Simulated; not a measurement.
# SiO2 (I-42d): Nb in place of Si, part 3 of 3

What happens around Nb in place of Si in SiO2 (I-42d)? The defect sits in a supercell of 24 host atoms, whose cell is held, in several charge states.

DFT PBE, scalar-relativistic, plane waves, PAW. The steps go on from the part before.

## 7. Charge +1, atoms relaxed

File input.yaml:

```yaml
crystal:
  lattice:
    - [-5.0262973975, 5.0262973975, 0.0]
    - [5.0262973975, 5.0262973975, 0.0]
    - [0.0, 0.0, -7.3717410235]
  atoms:
    - { symbol: Nb, position: [0.5, 0.0, 0.5] }
    - { symbol: Si, position: [1.0, 0.0, 0.0268164287] }
    - { symbol: Si, position: [1.0, 0.5, 0.5] }
    - { symbol: Si, position: [0.5, 0.5, -0.0268164287] }
    - { symbol: Si, position: [0.7384288408, 0.2678558655, 0.2359532776] }
    - { symbol: Si, position: [0.2321441345, 0.2384288408, 0.7640467224] }
    - { symbol: Si, position: [0.2615711592, 0.7321441345, 0.2359532776] }
    - { symbol: Si, position: [0.7678558655, 0.7615711592, 0.7640467224] }
    - { symbol: O, position: [0.5454150219, 0.2107757486, 0.3421990071] }
    - { symbol: O, position: [0.0707468666, 0.1821926088, 0.9108054507] }
    - { symbol: O, position: [0.1018595871, 0.6551494159, 0.3735170107] }
    - { symbol: O, position: [0.5748695975, 0.6773184865, 0.8531979758] }
    - { symbol: O, position: [0.6821926088, 0.4292531334, 0.0891945493] }
    - { symbol: O, position: [0.1551494159, 0.3981404129, 0.6264829893] }
    - { symbol: O, position: [0.1773184865, 0.9251304025, 0.1468020242] }
    - { symbol: O, position: [0.7107757486, 0.9545849781, 0.6578009929] }
    - { symbol: O, position: [0.8226815135, 0.0748695975, 0.1468020242] }
    - { symbol: O, position: [0.2892242514, 0.0454150219, 0.6578009929] }
    - { symbol: O, position: [0.3178073912, 0.5707468666, 0.0891945493] }
    - { symbol: O, position: [0.8448505841, 0.6018595871, 0.6264829893] }
    - { symbol: O, position: [0.8981404129, 0.3448505841, 0.3735170107] }
    - { symbol: O, position: [0.4251304025, 0.3226815135, 0.8531979758] }
    - { symbol: O, position: [0.4545849781, 0.7892242514, 0.3421990071] }
    - { symbol: O, position: [0.9292531334, 0.8178073912, 0.9108054507] }
  host:
    lattice:
      - [-2.5131486988, 2.5131486988, 3.6858705117]
      - [2.5131486988, -2.5131486988, 3.6858705117]
      - [2.5131486988, 2.5131486988, -3.6858705117]
    atoms:
      - { symbol: Si, position: [0.0, 0.0, 0.0] }
      - { symbol: Si, position: [0.75, 0.25, 0.5] }
      - { symbol: O, position: [0.375, 0.217478609, 0.342478609] }
      - { symbol: O, position: [0.967478609, 0.625, 0.842478609] }
      - { symbol: O, position: [0.782521391, 0.125, 0.157521391] }
      - { symbol: O, position: [0.875, 0.032521391, 0.657521391] }
total_charge: 1
basis:
  ecutwfc: 420
  xc_grid: 2
kpoints:
  mp_grid: { grid: [2, 2, 2], shift: [0.5, 0.5, 0.5] }
hamiltonian:
  xc: pbe
scf:
  occupations: { method: gaussian, width: 0.02 }
output:
  forces: true
  stress: false
  eigenvalues: true
  charged_corrections:
    defect_position: [0.5, 0.0, 0.5]
    epsilon: [[3.8795, 0.0, 0.0], [0.0, 3.8795, 0.0], [0.0, 0.0, 4.0911]]
  write_density: true
  write_potential: true
  elf: true
  volumetric_format: npy
relax:
  adjacent_minimum: "off"
  f_tol: 0.03
  max_steps: 40
```

Command:

```sh
dft run input.yaml --threads 8 --pin off --max-ram 16384MiB --backend cpu --events-out ev --progress --plain --runs-dir out
```

The log of the run (excerpt; [...] marks lines left out):

```text
Warning: RAYON_NUM_THREADS=8 ignored (pool sized by the plan → 8); use --threads N
[...]
Pseudopotentials: kind: paw
Pseudopotential: Nb, paw, valence charge 13, recommended cutoff 420 eV (normal), Nb.paw
Pseudopotential: Si, paw, valence charge 4, recommended cutoff 420 eV (normal), Si.paw
Pseudopotential: O, paw, valence charge 6, recommended cutoff 420 eV (normal), O.paw
Functional definition: PBE
[...]
Crystal: 24 atoms, lattice volume = 372.474 Å³
[...]
relax step   3: F+E_penalty+E_count = -18112.00268627 eV  Δ(F+E_penalty+E_count) = -1.159e-1 eV  max|allowed force component| = 3.866e-1 eV/Å  Δτ_max = 0.0528 Å  (5 SCF iters, dr2 threshold 6.78e-5 eV, accepted)
[...]
relax step   4: F+E_penalty+E_count = -18112.08005935 eV  Δ(F+E_penalty+E_count) = -7.737e-2 eV  max|allowed force component| = 1.265e-1 eV/Å  Δτ_max = 0.1273 Å  (6 SCF iters, dr2 threshold 2.06e-5 eV, accepted)
SCF iter   1: F=—  HF=-18112.084125 eV  |F-HF|=—  |Δ(HF+E_count)|=         —  Δρ=1.22e-3  dr2=4.09e-3  ethr=2.78e-5  ⟨swp⟩=3.0  Hψ=190  notcnv=0  defer=18
```

## 8. More of the same log: Nb_Si, charge +1, atoms relaxed at the host's cell

Output, continued:

```text
preconditioner: auto → Resta (q_TF=auto, 2.307 Å⁻¹)  ε∞=3.0  [insulator: Δε(μ)=4.439 eV  Ē_g=15.309 eV  σ=0.020 eV  W_gap=1.00  n_scr=80 (ndim 8)  ℏωp=21.8 eV  f_vac=0.258  D(μ)=0.00/eV (n_scr^D=0)  ε∞_Penn≈3.0]
SCF iter   2: F=—  HF=-18112.083188 eV  |F-HF|=—  |Δ(HF+E_count)|=   9.37e-4  Δρ=6.22e-4  dr2=1.08e-3  ethr=3.01e-6  ⟨swp⟩=2.0  Hψ=154  notcnv=0  defer=18
SCF iter   3: F=—  HF=-18112.083212 eV  |F-HF|=—  |Δ(HF+E_count)|=   2.45e-5  Δρ=3.02e-4  dr2=2.65e-4  ethr=7.91e-7  ⟨swp⟩=2.0  Hψ=122  notcnv=0  defer=18
SCF iter   4: F=—  HF=-18112.083161 eV  |F-HF|=—  |Δ(HF+E_count)|=   5.13e-5  Δρ=7.13e-5  dr2=1.39e-5  ethr=1.95e-7  ⟨swp⟩=2.0  Hψ=131  notcnv=0  defer=18
SCF iter   5: F=—  HF=-18112.083167 eV  |F-HF|=—  |Δ(HF+E_count)|=   6.10e-6  Δρ=6.02e-5  dr2=1.25e-5  ethr=1.02e-8  ⟨swp⟩=2.0  Hψ=135  notcnv=0  defer=18
SCF iter   6: F=-18112.083165 eV  HF=-18112.083165 eV  |F-HF|=1.72e-7  |Δ(HF+E_count)|=   1.94e-6  Δρ=1.01e-5  dr2=2.82e-7  ethr=1.26e-9  ⟨swp⟩=17.0  Hψ=830  notcnv=0
SCF 5 converged in 6 iterations: F = -18112.083165 eV  dr2 = 2.82e-7
relax step   5: F+E_penalty+E_count = -18112.08316508 eV  Δ(F+E_penalty+E_count) = -3.106e-3 eV  max|allowed force component| = 1.367e-2 eV/Å  Δτ_max = 0.0108 Å  (6 SCF iters, dr2 threshold 1.71e-6 eV, accepted)
iter 1 solved again at ethr=2.14e-10 eV; its pass at ethr=3.10e-3 eV (dr2=2.91e-7 eV) is discarded
SCF iter   1: F=—  HF=-18112.082989 eV  |F-HF|=—  |Δ(HF+E_count)|=         —  Δρ=1.06e-5  dr2=2.93e-7  ethr=2.14e-10  ⟨swp⟩=1.0  Hψ=220  notcnv=0
preconditioner: auto → Resta (q_TF=auto, 2.307 Å⁻¹)  ε∞=3.0  [insulator: Δε(μ)=4.447 eV  Ē_g=15.310 eV  σ=0.020 eV  W_gap=1.00  n_scr=80 (ndim 8)  ℏωp=21.8 eV  f_vac=0.258  D(μ)=0.00/eV (n_scr^D=0)  ε∞_Penn≈3.0]
SCF iter   2: F=—  HF=-18112.083165 eV  |F-HF|=—  |Δ(HF+E_count)|=   1.76e-4  Δρ=5.13e-6  dr2=1.00e-7  ethr=7.35e-11  ⟨swp⟩=7.0  Hψ=598  notcnv=0
SCF iter   3: F=-18112.083165 eV  HF=-18112.083165 eV  |F-HF|=2.24e-9  |Δ(HF+E_count)|=   1.04e-7  Δρ=2.69e-6  dr2=2.77e-8  ethr=7.35e-11  ⟨swp⟩=9.0  Hψ=578  notcnv=0
SCF 6 converged in 3 iterations: F = -18112.083165 eV  dr2 = 2.77e-8
relax step   6: F+E_penalty+E_count = -18112.08316513 eV  Δ(F+E_penalty+E_count) = -4.796e-8 eV  max|allowed force component| = 1.366e-2 eV/Å  Δτ_max = 0.0000 Å  (3 SCF iters, accepted)
SCF converged after 3 iterations
Free energy (F): -18112.083165 eV
Harris-Foulkes:  -18112.083165 eV  (|F-HF|=2.24e-9)
Internal energy: -18112.083165 eV  (E = F + TS)
E sigma→0 (E₀):  -18112.083165 eV
Fermi energy:    3.208354 eV
--- Per-component energies (eV) ---
  E_band       = -985.058897
  E_kinetic    = 3542.513918
  E_local      = -10793.553859  (includes V_loc(G=0)·N_el)
  E_nonlocal   = 1049.008729
  E_hartree    = 3987.093767
  E_xc         = -1741.999652
  E_vxc        = -2046.186796  (∫ρ·V_xc dr)
  E_paw        = -9204.539438  (= ΣΔE_a)
  E_vpaw       = -711.067113  (= ΣTr[D̂ρ^β])
  E_aug_tail   = 0.041073  (compensation charges beyond the density's cutoff)
  E_ewald      = -4950.647703
  E_smearing   = -0.000000  (= −TS)
  E_closure    = 0.000000  (closes the sum)
  E_deformation_potential = 10.245097  (in the stress; not in F)
  Σ components = -18112.083165   (vs F -18112.083165, Δ=0.00e0)
--- Forces (eV/Å), atoms counted from 1 ---
  atom   1  Nb     0.00000000    -0.00000000    -0.00000000
  atom   2  Si     0.00000000     0.00000000    -0.00060190
  atom   3  Si    -0.00000000    -0.00000000     0.00000000
  atom   4  Si    -0.00000000    -0.00000000     0.00060190
  atom   5  Si    -0.01365660     0.00598331     0.00139935
  atom   6  Si     0.00598331     0.01365660    -0.00139935
  atom   7  Si     0.01365660    -0.00598331     0.00139935
  atom   8  Si    -0.00598331    -0.01365660    -0.00139935
  atom   9  O      0.00252961    -0.00304501     0.00044494
  atom  10  O      0.00914004     0.00181981    -0.00010205
  atom  11  O     -0.00270256    -0.00400774     0.00505538
  atom  12  O     -0.00443360     0.00293879     0.00265790
  atom  13  O     -0.00181981     0.00914004     0.00010205
  atom  14  O      0.00400774    -0.00270256    -0.00505538
  atom  15  O     -0.00293879    -0.00443360    -0.00265790
  atom  16  O      0.00304501     0.00252961    -0.00044494
  atom  17  O      0.00293879     0.00443360    -0.00265790
  atom  18  O     -0.00304501    -0.00252961    -0.00044494
  atom  19  O      0.00181981    -0.00914004     0.00010205
  atom  20  O     -0.00400774     0.00270256    -0.00505538
  atom  21  O      0.00270256     0.00400774     0.00505538
  atom  22  O      0.00443360    -0.00293879     0.00265790
  atom  23  O     -0.00252961     0.00304501     0.00044494
  atom  24  O     -0.00914004    -0.00181981    -0.00010205
  max |Σ_I F_I| component: 9.32e-18 eV/Å
--- Charged-cell corrections in eV (Makov–Payne, q = +1.000 e, ε = [3.880, 3.880, 4.091]) ---
  F (periodic)     = -18112.083165  (uncorrected; the corrections below are reported, never added to it)
  E_corr1          = +0.718979  (monopole, q²α_M/2ε̄L, of the cell on which ε is isotropic)
  F Makov-Payne    = -18111.364186  (F + E_corr1; no measured alignment; for a localised charge, not one spread in a band: unchecked)
  no potential alignment in this run, which stands beside a crystal: run the host's input off dft write-host-input, and read the two finished runs by dft place-levels (neither reads a slab, a wire or a sheet, whose cell leaves a vacuum)
--- Band table (eV) ---
  k-point 0: bands = ["-53.3055", "-29.6746", "-29.6746", "-29.6064", "-17.6957", "-17.3746", "-17.3627", "-17.0962", "-16.6771", "-16.6565", "-16.3004", "-16.0137", "-15.9862", "-15.9538", "-15.9312", "-15.8992", "-15.8914", "-15.7456", "-15.6957", "-15.6912", "-7.2706", "-6.5989", "-6.5599", "-5.8037", "-5.2137", "-5.1359", "-4.4251", "-4.1387", "-3.9530", "-3.8864", "-3.7944", "-3.7582", "-3.6043", "-3.5429", "-3.4915", "-3.2523", "-2.1766", "-1.9168", "-1.6373", "-1.5949", "-1.4413", "-1.3252", "-1.3017", "-1.2102", "-1.0372", "-0.9954", "-0.9211", "-0.8326", "-0.7270", "-0.6886", "-0.6270", "-0.4784", "-0.4191", "-0.3319", "-0.2462", "-0.2126", "-0.0061", "0.1166", "0.2202", "0.2848", "0.3999", "0.4798", "0.5923", "0.6789", "0.7663", "0.8165", "0.9195", "0.9849", "5.4318", "5.6318", "7.0686", "7.0854", "7.2077", "7.7096", "9.1505", "9.3514", "9.4341", "10.2032", "10.4559", "10.5220", "10.6766", "10.7307", "11.0046", "11.0540", "11.1448", "11.2079", "11.4652", "11.5943", "11.6920", "12.0161", "12.0409", "12.2089"]
--- Relaxed structure (6 steps of the walk, 6 accepted, 0 SCFs on fresh bases) ---
  F+E_penalty+E_count = -18112.08316513 eV   max|allowed force component| = 1.366e-2 eV/Å
  atoms:
    - { symbol: Nb, position: [0.5, 0.0, 0.5000000000000001] }
    - { symbol: Si, position: [1.0, 0.0, 0.015395942360816558] }
    - { symbol: Si, position: [1.0, 0.5000000000000001, 0.5000000000000001] }
    - { symbol: Si, position: [0.5, 0.5, -0.015395942360816558] }
    - { symbol: Si, position: [0.754125503322147, 0.26591753619599273, 0.23597226193650234] }
    - { symbol: Si, position: [0.23408246380400743, 0.2541255033221468, 0.7640277380634977] }
    - { symbol: Si, position: [0.24587449667785327, 0.7340824638040075, 0.23597226193650234] }
    - { symbol: Si, position: [0.7659175361959926, 0.7458744966778531, 0.7640277380634977] }
    - { symbol: O, position: [0.5686311697492892, 0.20316884107682048, 0.3596199695073274] }
    - { symbol: O, position: [0.06852178187521463, 0.18097034770380055, 0.8965466295134163] }
    - { symbol: O, position: [0.081546309070963, 0.6667586427626089, 0.3720834480763871] }
    - { symbol: O, position: [0.5739541871601619, 0.6776736022419128, 0.8640271259800135] }
    - { symbol: O, position: [0.6809703477038006, 0.4314782181247855, 0.10345337048658372] }
    - { symbol: O, position: [0.16675864276260888, 0.41845369092903717, 0.6279165519236128] }
    - { symbol: O, position: [0.17767360224191286, 0.9260458128398382, 0.13597287401998656] }
    - { symbol: O, position: [0.7031688410768204, 0.9313688302507106, 0.6403800304926729] }
    - { symbol: O, position: [0.8223263977580872, 0.07395418716016189, 0.13597287401998656] }
    - { symbol: O, position: [0.29683115892317957, 0.06863116974928918, 0.6403800304926729] }
    - { symbol: O, position: [0.3190296522961994, 0.5685217818752145, 0.10345337048658372] }
    - { symbol: O, position: [0.8332413572373911, 0.5815463090709629, 0.6279165519236128] }
    - { symbol: O, position: [0.9184536909290373, 0.3332413572373912, 0.3720834480763871] }
    - { symbol: O, position: [0.4260458128398381, 0.32232639775808725, 0.8640271259800135] }
    - { symbol: O, position: [0.4313688302507108, 0.7968311589231796, 0.3596199695073274] }
    - { symbol: O, position: [0.9314782181247856, 0.8190296522961997, 0.8965466295134163] }
```

Wall time 6.4 s (8 threads of Arm Neoverse V2, shared host); peak memory 0.55 GiB.

The steps of the relaxation:

```
step  energy from step 1 (eV/cell)  largest force component (eV/Å)
   1                        0.0000                          2.1125
   2                       -0.4848                          1.0418
   3                       -0.6007                          0.3866
   4                       -0.6781                          0.1265
   5                       -0.6812                          0.0137
   6                       -0.6812                          0.0137
```

Step 1 is the start. Step 6 solves the same geometry again.

The largest move, 0.22 Å, is shared by several atoms, O16 among them.

It ends with free energy -18112.083 eV, gap on the mesh 4.45 eV.

Density in a lattice plane of the grid's cell (edges 7.11 and 7.37 Å, at 0.000 of the third edge), which holds Nb and Si.

Values in e/Å³, 12 rows by 12 columns:
```
0.30 0.25 0.09 0.02 0.01 0.00 0.00 0.00 0.01 0.02 0.09 0.25
0.13 0.10 0.05 0.04 0.03 0.01 0.01 0.01 0.03 0.04 0.05 0.10
0.03 0.03 0.07 0.27 0.31 0.10 0.04 0.10 0.31 0.27 0.07 0.03
0.01 0.02 0.18 1.62 2.03 0.41 0.20 0.41 2.03 1.62 0.18 0.02
0.00 0.01 0.13 1.02 1.41 1.35 3.22 1.35 1.41 1.02 0.13 0.01
0.00 0.01 0.03 0.14 0.31 3.37 4.45 3.37 0.31 0.14 0.03 0.01
0.00 0.00 0.01 0.03 0.10 1.21 3.22 1.21 0.10 0.03 0.01 0.00
0.01 0.02 0.03 0.03 0.05 0.12 0.20 0.12 0.05 0.03 0.03 0.02
0.05 0.12 0.29 0.17 0.04 0.03 0.04 0.03 0.04 0.17 0.29 0.12
0.21 0.61 2.13 0.79 0.09 0.01 0.01 0.01 0.09 0.79 2.13 0.61
0.22 0.78 1.54 0.59 0.07 0.01 0.00 0.01 0.07 0.59 1.54 0.78
0.06 0.28 0.26 0.10 0.02 0.00 0.00 0.00 0.02 0.10 0.26 0.28
```
Columns run along the first of these edges and rows up along the second, over one cell in 12 and 12 even steps from the bottom left corner. Atoms in the plane (fractional): Nb at (0.50, 0.50), Si at (0.00, 0.02).

ELF in the same plane.

Values, 12 rows by 12 columns:
```
0.15 0.29 0.11 0.02 0.00 0.00 0.00 0.00 0.00 0.02 0.11 0.29
0.10 0.13 0.05 0.04 0.10 0.03 0.01 0.03 0.10 0.04 0.05 0.13
0.02 0.02 0.09 0.61 0.69 0.39 0.04 0.39 0.69 0.61 0.09 0.02
0.00 0.03 0.59 0.85 0.84 0.48 0.09 0.48 0.84 0.85 0.59 0.03
0.00 0.07 0.61 0.84 0.75 0.35 0.75 0.35 0.75 0.84 0.61 0.07
0.00 0.01 0.21 0.46 0.14 0.77 0.11 0.77 0.14 0.46 0.21 0.01
0.00 0.00 0.01 0.02 0.04 0.59 0.75 0.59 0.04 0.02 0.01 0.00
0.00 0.05 0.12 0.03 0.04 0.07 0.09 0.07 0.04 0.03 0.12 0.05
0.04 0.42 0.72 0.53 0.04 0.03 0.04 0.03 0.04 0.53 0.72 0.42
0.15 0.72 0.84 0.85 0.38 0.01 0.01 0.01 0.38 0.85 0.84 0.72
0.10 0.76 0.80 0.81 0.48 0.02 0.00 0.02 0.48 0.81 0.80 0.76
0.35 0.13 0.33 0.28 0.09 0.00 0.00 0.00 0.09 0.28 0.33 0.13
```
Columns run along the first of these edges and rows up along the second, over one cell in 12 and 12 even steps from the bottom left corner. Atoms in the plane (fractional): Nb at (0.50, 0.50), Si at (0.00, 0.02).

Both are smooth fields of the valence electrons: close to the nuclei they are not physical.

The highest ELF values outside the cores: 0.86 beside O, off the lines to its neighbours, 0.6 Å from O; 0.86 on the O–Si line, 0.7 Å from O; 0.86 in the shell around O, 0.6 Å from O.

## 9. The neighbours

| state | neighbours of the first change (round the atom where it ends) | largest move from the ideal sites (Å) | cell moment (μB) | gap on the mesh (eV) |
| --- | --- | --- | --- | --- |
| ideal sites | 4 O at 1.63 Å |  | 0.00 |  |
| charge 0 | 4 O at 1.92 Å | 0.44 | 1.00 | 0.52 |
| charge +1 | 4 O at 1.84 Å | 0.26 | 0.00 | 4.45 |

## 10. Charge states against the Fermi level

dft place-levels adds the point-charge and alignment terms and sets the Fermi level at the host's valence top:

| charge | point-charge term (eV) | alignment (eV) | energy over the neutral state (eV) |
| --- | --- | --- | --- |
| +1 | 0.72 | 0.40 | -3.81 |
| 0 | 0.00 | 0.00 | 0.00 |

```
Fermi level (eV)  lowest charge
            0.00             +1
            0.72             +1
            1.43             +1
            2.15             +1
            2.87             +1
            3.59             +1
            4.30              0
            5.02              0
            5.74              0
```

## 11. Results

What follows sums up all 3 parts.

```
                              quantity           value
             formation energy, neutral         2.69 eV
                 largest move, neutral          0.44 Å
                              host gap         5.74 eV
transition levels over the valence top  (+1/0) 3.81 eV
```

What this shows: With atoms taken from and given to the elements' standard states, the neutral defect costs 2.69 eV; that is one limit of the chemical potentials, and it holds no correction for gases. In the neutral cell the 4 nearest neighbours move out by 0.30 Å on average. With charge the mean shift is +0.22 Å at +1. Across the gap the lowest charge state goes +1 → 0. The program doubts the potential alignment. The levels are placed in the host's semilocal Kohn-Sham gap. A cell of 24 atoms is small: the defect feels its images, and no test of size was made.

In a charged cell the pressure and stress hold a term of the neutralising background, so they aren't those of the solid.
